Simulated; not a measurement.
How far is PAW off for LuH2?

```xyz
3
Lattice="0.0000 2.5165 2.5165 2.5165 0.0000 2.5165 2.5165 2.5165 0.0000" Properties=species:S:1:pos:R:3 pbc="T T T"
Lu    0.0000    0.0000    0.0000
H     1.2583    1.2583    1.2583
H     3.7748    3.7748    3.7748
```

Atoms are numbered in the order listed.

The cell is COD entry 9009021, as deposited and not checked against the literature; nothing was relaxed.

No spin–orbit coupling, which matters for the heavy atoms here.

Methods: DFT, PBE, PAW with the program's default frozen-core files, scalar-relativistic; DFT, PBE, all-electron LAPW, scalar-relativistic.

For PAW: a Γ-centred 8×8×8 k mesh, Fermi–Dirac smearing of 0.02 eV, cutoff 420 eV, no spin polarisation. LAPW targets a basis error of 1 meV/atom. The runs share mesh, smearing and spin set-up. Plane-wave (PAW) pressures include the program's estimate of the Pulay term.

Stress and pressure are positive in compression.

Levels count from the Fermi level.

PAW results:

| quantity | PAW |
| --- | --- |
| pressure (GPa) | -0.67 |
| highest filled level at U (eV) | -1.456 |
| lowest empty level at U (eV) | 3.606 |
| highest filled level at L (eV) | -4.032 |
| lowest empty level at L (eV) | 1.419 |
| highest filled level at K (eV) | -1.456 |
| lowest empty level at K (eV) | 3.606 |

What does LAPW (all electrons) give for the same quantities?


| quantity | LAPW |
| --- | --- |
| pressure (GPa) | -0.68 |
| highest filled level at U (eV) | -1.456 |
| lowest empty level at U (eV) | 3.606 |
| highest filled level at L (eV) | -4.034 |
| lowest empty level at L (eV) | 1.419 |
| highest filled level at K (eV) | -1.456 |
| lowest empty level at K (eV) | 3.606 |

Timing: of two timed runs behind this (inputs of 3 atoms), the shorter took 5.6 s of wall time and the longer 11 s, on one thread of AMD EPYC 9R45 (Zen 5). Launch command: `dft run input.yaml --threads 1 --pin off --max-ram 4096MiB --backend cpu --events-out ev --progress --plain --runs-dir out`. The hosts were shared with other jobs. The program was a development build.
